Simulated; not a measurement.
InSnTe2 under changes of volume

One of the cells (31.198 Å³/atom); the others are scaled copies at fixed shape and fractional positions:

```
Te Sn In
1.0
     2.23243    1.28889    7.22834
    -2.23243    1.28889    7.22834
     0.00000   -2.57779    7.22834
Te Sn In
2 1 1
Cartesian
  0.0000 0.0000 5.4403
  0.0000 0.0000 16.2447
  0.0000 0.0000 10.8425
  0.0000 0.0000 0.0000
```

The cell comes from a database or a generator and needn't be the stable form of this composition.

| Item | Value |
| --- | --- |
| Program | unnamed code |
| Functional | PBE |
| Potentials or basis | built-in PAW |
| Cutoff | 420 eV (not typed: the program's choice for these potentials) |
| k mesh | 7 × 7 × 7 |
| Occupations | fermi-dirac, width 0.05 eV |
| Spin | no spin polarisation |

| volume (Å³/atom) | energy over the lowest point (meV/atom) | pressure (GPa) | largest force (eV/Å) |
| --- | --- | --- | --- |
| 29.326 | 31.78 | 4.2 | 0.013 |
| 29.950 | 17.71 | 3.0 | 0.002 |
| 30.574 | ? | ? | ? |
| 31.198 | 2.27 | 1.0 | 0.031 |
| 31.822 | 0.00 | 0.2 | 0.045 |
| 32.446 | 0.85 | -0.6 | 0.060 |
| 33.070 | 4.48 | -1.2 | 0.074 |

What does the run at 30.574 Å³/atom give?

Energy over the lowest point 8.03 meV/atom; pressure 2.0 GPa; largest force 0.016 eV/Å.

Worked out: A Birch-Murnaghan fit of order 3 (a polynomial in V^(-2/3)) to the other rows has its minimum at 31.95 Å³/atom with B0 = V·E''(V) = 40 GPa and B' = 4.8 at fixed shape and positions, which overstates the stiffness. It gives 8.03 meV/atom at 30.574 Å³/atom, against the run's 8.03, and -dE/dV = 2.0 GPa, against 2.0.

Energies are extrapolated to zero smearing.

Time and hardware: 7 timed runs behind this (PBE single point; inputs of 4 atoms) took 7.2 to 10 s of wall time each (median 7.8 s), on 2 threads of Intel Xeon at 2.7 GHz. Launch command: `dft run input.yaml --threads 2 --pin off --max-ram 5120MiB --backend cpu --events-out ev --progress --plain --runs-dir out`. The hosts were shared, and the program was a development build.
